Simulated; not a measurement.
## A run on K2Se with arsenic replacing Se

```yaml
crystal:
  lattice:
    - [0.0, 7.676, 7.676]
    - [7.676, 0.0, 7.676]
    - [7.676, 7.676, 0.0]
  atoms:
    - { symbol: K, position: [0.125, 0.125, 0.125] }
    - { symbol: K, position: [0.125, 0.125, 0.625] }
    - { symbol: K, position: [0.125, 0.625, 0.125] }
    - { symbol: K, position: [0.125, 0.625, 0.625] }
    - { symbol: K, position: [0.625, 0.125, 0.125] }
    - { symbol: K, position: [0.625, 0.125, 0.625] }
    - { symbol: K, position: [0.625, 0.625, 0.125] }
    - { symbol: K, position: [0.625, 0.625, 0.625] }
    - { symbol: K, position: [0.375, 0.375, 0.375] }
    - { symbol: K, position: [0.375, 0.375, 0.875] }
    - { symbol: K, position: [0.375, 0.875, 0.375] }
    - { symbol: K, position: [0.375, 0.875, 0.875] }
    - { symbol: K, position: [0.875, 0.375, 0.375] }
    - { symbol: K, position: [0.875, 0.375, 0.875] }
    - { symbol: K, position: [0.875, 0.875, 0.375] }
    - { symbol: K, position: [0.875, 0.875, 0.875] }
    - { symbol: As, position: [0.0, 0.0, 0.0] }
    - { symbol: Se, position: [0.0, 0.0, 0.5] }
    - { symbol: Se, position: [0.0, 0.5, 0.0] }
    - { symbol: Se, position: [0.0, 0.5, 0.5] }
    - { symbol: Se, position: [0.5, 0.0, 0.0] }
    - { symbol: Se, position: [0.5, 0.0, 0.5] }
    - { symbol: Se, position: [0.5, 0.5, 0.0] }
    - { symbol: Se, position: [0.5, 0.5, 0.5] }
total_charge: -1
kpoints:
  mp_grid: { grid: [2, 2, 2] }
scf:
  occupations: { method: fermi_dirac, width: 0.01 }
  max_iter: 50
hamiltonian:
  xc: pbe
  pseudopotentials: { kind: paw }
output:
  forces: true
  stress: true
  POPULATIONS: true
  efg:
    quadrupole_moments_barn: { K: 0.0603, As: 0.311 }
    contact_densities: true
```

```sh
dft run input.yaml --threads 1 --pin off --max-ram 3072MiB --backend cpu --events-out ev --progress --plain --runs-dir out
```

(1) What happens when this input is run?

Results:

(1) The input was rejected before any iteration. The input holds a misspelt key. The program says:

```
Error: YAML parse error: error: line 43 column 3: unknown field `POPULATIONS`, expected one of write_density, write_potential, write_potential_components, volumetric_format, write_bands, fatbands, populations, hubbard, elf, band_densities, bader, dos, optics, efg, charged_corrections, wannier, polarization, topological_invariants, transmission, current_voltage, crpa, pair_interaction, rpa_energy, embedding, core_levels, xc_energy_on_converged_density, boltztrap, local_orbitals, orbitals, eigenstates, states_by_energy, atomic_orbital_hamiltonian, active_space, given_orbital_levels, support_matrices, forces, stress, cutoff_correction, eigenvalues, band_residual_tolerance, publish_guard_bands
  --> <input>:43:3
   |
41 |   forces: true
42 |   stress: true
43 |   POPULATIONS: true …
```

Against a sound input the change was `output.populations`: populations → POPULATIONS; `scf.max_iter`: not typed → 50.

With the sound settings the run converges and gives V_zz (10²¹ V/m²) K1 -0.61 (η 0.00), K4 0.14 (η 0.00), Se18 -2.55 (η 0.27), and under 0.004 at the other sites; a site carries the number of its first atom in the input. The defect repeats with the cell of 24 atoms, so it feels its images: sites between two images don't show the values beside a lone defect, and zeros or small values of η there can come from the images' arrangement. A uniform background compensates the cell's charge. With a gap of 0.5 eV on this mesh, small gradients can still move by 0.1 × 10²¹ V/m² or more as the k-mesh gets denser. The neighbours have not yet relaxed around the defect (largest force 0.14 eV/Å), so a real crystal will differ.
